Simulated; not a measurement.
**Random displacements in GaN**

Theory: DFT PBEsol, scalar-relativistic, plane waves, PAW. Settings: plane waves to 300 eV, k-mesh 4×4×4 (Γ-centred), Gaussian smearing 0.05 eV. The mesh is coarse. The cutoff lies under the one recommended for these potentials. No spin polarisation. Energies are free energies at this smearing, counted from the undisturbed cell; pressure is positive in compression.

Zero of the scan (as given, not relaxed at this level; this zinc-blende form isn't the usual structure):

```
CELL_PARAMETERS angstrom
4.50700 0.00000 0.00000
0.00000 -4.50700 0.00000
0.00000 0.00000 -4.50700
ATOMIC_POSITIONS crystal
Ga 0.00000 0.50000 0.50000
Ga 0.50000 0.00000 0.50000
Ga 0.50000 0.50000 0.00000
Ga 0.00000 0.00000 0.00000
N 0.75000 0.75000 0.75000
N 0.25000 0.25000 0.75000
N 0.25000 0.75000 0.25000
N 0.75000 0.25000 0.25000
```

The atoms are displaced (Å, in the unstrained cell):

```tsv
atom	ux	uy	uz
Ga1	-0.251	-0.154	-0.144
Ga2	0.014	-0.028	0.089
Ga3	0.057	0.098	-0.083
Ga4	0.168	0.094	0.074
N5	0.061	-0.080	-0.063
N6	0.209	-0.091	-0.108
N7	-0.351	0.224	0.178
N8	0.092	-0.063	0.058
```

Strain (Voigt, engineering shear): (-0.0077, 0.0364, -0.0380, 0.0330, 0.0131, 0.0178).

Q: What are the energy change, the stress and the forces?

A: ΔE = 473.2 meV/atom; stress (xx, yy, zz, yz, xz, xy; compression positive) (9.57, 11.06, 19.90, -2.51, -9.75, 1.26) GPa; gap on the mesh 1.11 eV.
```csv
atom,Fx (eV/Å),Fy,Fz
Ga1,3.57,4.30,2.40
Ga2,-0.33,-0.30,-0.67
Ga3,-0.52,-3.99,-0.69
Ga4,-0.94,-5.35,0.84
N5,-4.26,-1.44,-0.44
N6,-3.65,3.24,3.96
N7,5.14,1.02,-3.15
N8,0.98,2.51,-2.24
```

Cost: 1 run of about 0.21 core-minutes, on Intel Xeon Processor @ 2.70GHz (shared hosts).